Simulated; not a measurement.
SnS2 (started from an entry of an open crystallographic database), relaxed with r2SCAN+rVV10. Space group P-3m1 (No. 164), trigonal; conventional cell a = 3.661 Å, c = 5.962 Å, 23.06 Å³ an atom. Around Sn lie 6 S at 2.57 Å; around S lie 3 Sn at 2.57 Å.

The axes x, y and z are those of this cell:
```yaml
crystal:
  lattice:
    - [3.66076, 0.00000, 0.00000]
    - [-1.83038, 3.17031, 0.00000]
    - [0.00000, 0.00000, 5.96180]
  atoms:
    - { symbol: Sn, position: [0.00000, 0.00000, 0.00000] }
    - { symbol: S, position: [0.33333, 0.66667, 0.24559] }
    - { symbol: S, position: [0.66667, 0.33333, 0.75441] }
```

Unstrained: With PBE the valence top lies at Γ–K (0.23 of the way from Γ) and the conduction bottom at k = (0, 0.464, 0.323), 1.432 eV higher; the smallest vertical gap, at k = (0, -1/2, 1/4), is 1.917 eV. The r2SCAN gap is indirect, 1.750 eV (Γ–K (0.23 of the way from Γ) to k = (0, 0.464, 0.323)), below the direct gap of 2.249 eV at k = (0, -1/2, 1/4). The HSE06 gap is indirect, 2.315 eV (Γ–K (0.23 of the way from Γ) to k = (0, 0.464, 0.323)), below the direct gap of 2.766 eV at k = (0, -1/2, 1/4). Meshes: PBE 12×12×4, r2SCAN 12×12×4, HSE06 6×6×4. Strains are changes of length per length, and xy shears are angles. After each strain the atoms were relaxed again with r2SCAN+rVV10 within the symmetry that the strain leaves, so tilts or polar shifts that break it weren't tested; points keep the names that they have in the unstrained zone. Calculated for a static, non-magnetic cell.

(1) Apply uniaxial +1.55 % along x, other directions held. How far does the gap move, against the unstrained cell?

(2) Estimate what isotropic -3.4 % on every length does to the gap.

(3) For epitaxial +4.88 % in the xy plane, how far does the free direction move, and what happens to the gap?

(4) Estimate what xy shear, engineering strain (angle) +2.35 % does to the gap.

Answers

(1) PBE: the gap goes from 1.432 to 1.309 eV (-0.123 eV); the edges go from Γ–K (0.23) → (0, 0.464, 0.323) to Γ–K (0.20) → (0, 0.464, 0.305). r2SCAN: the gap goes from 1.750 to 1.616 eV (-0.134 eV); the edges go from Γ–K (0.23) → (0, 0.464, 0.323) to Γ–K (0.20) → (0, 0.464, 0.305). HSE06: the gap goes from 2.315 to 2.186 eV (-0.129 eV); the edges go from Γ–K (0.23) → (0, 0.464, 0.323) to Γ–K (0.20) → (0, 0.464, 0.305).

(2) PBE: the gap goes from 1.432 to 1.376 eV (-0.056 eV); the edges go from Γ–K (0.23) → (0, 0.464, 0.323) to (0, 0.143, -0.151) → (0, 0.453, 0.339). r2SCAN: the gap goes from 1.750 to 1.721 eV (-0.029 eV); the edges go from Γ–K (0.23) → (0, 0.464, 0.323) to (0, 0.143, -0.151) → (0, 0.453, 0.339). HSE06: the gap goes from 2.315 to 2.204 eV (-0.111 eV); the edges go from Γ–K (0.23) → (0, 0.464, 0.323) to (0, 0.143, -0.151) → (0, 0.453, 0.339).

(3) The normal strain at zero normal stress is -4.50 %, 0.92 of the in-plane strain with the sign turned. PBE: the gap goes from 1.432 to 0.696 eV (-0.736 eV); it turns from indirect (Γ–K (0.23) → (0, 0.464, 0.323)) to direct (Γ). r2SCAN: the gap goes from 1.750 to 1.055 eV (-0.695 eV); it turns from indirect (Γ–K (0.23) → (0, 0.464, 0.323)) to direct (Γ). HSE06: the gap goes from 2.315 to 1.543 eV (-0.772 eV); it turns from indirect (Γ–K (0.23) → (0, 0.464, 0.323)) to direct (Γ).

(4) PBE: the gap goes from 1.432 to 1.320 eV (-0.112 eV); the edges go from Γ–K (0.23) → (0, 0.464, 0.323) to (0.083, 0.083, 0.005) → (0.464, -0.464, 0.310). r2SCAN: the gap goes from 1.750 to 1.632 eV (-0.118 eV); the edges go from Γ–K (0.23) → (0, 0.464, 0.323) to (0.083, 0.083, 0.005) → (0.464, -0.464, 0.310). HSE06: the gap goes from 2.315 to 2.190 eV (-0.125 eV); the edges go from Γ–K (0.23) → (0, 0.464, 0.323) to (0.083, 0.083, 0.005) → (0.464, -0.464, 0.310).

Spin-orbit coupling is left out, which matters wherever the heavy atoms make up the band edges.

Where an edge lies off the special points, it is a point of the mesh or the k point where a search put PBE's edge or least direct gap, reused for the other functionals, whose own edges may lie a little apart.

Coordinates of k points refer to the reciprocal vectors of the primitive cell of the runs.

The meshes of the hybrids are coarse, so their gaps aren't converged to the digits shown.

Wall time of the runs with 3 atoms in the input: PBE single point (5 runs), 1.6 to 5.5 s each; r2SCAN single point (5 runs), 3.5 to 13 s each; HSE06 single point (5 runs), 43 to 78 s each. They ran on 4 threads of Arm Neoverse V1. Launch command: `dft run input.yaml --threads 4 --pin off --max-ram 5529MiB --backend cpu --events-out ev --progress --plain --runs-dir out`. This isn't a like-for-like benchmark. The hosts were shared with other jobs. The program was a development build.
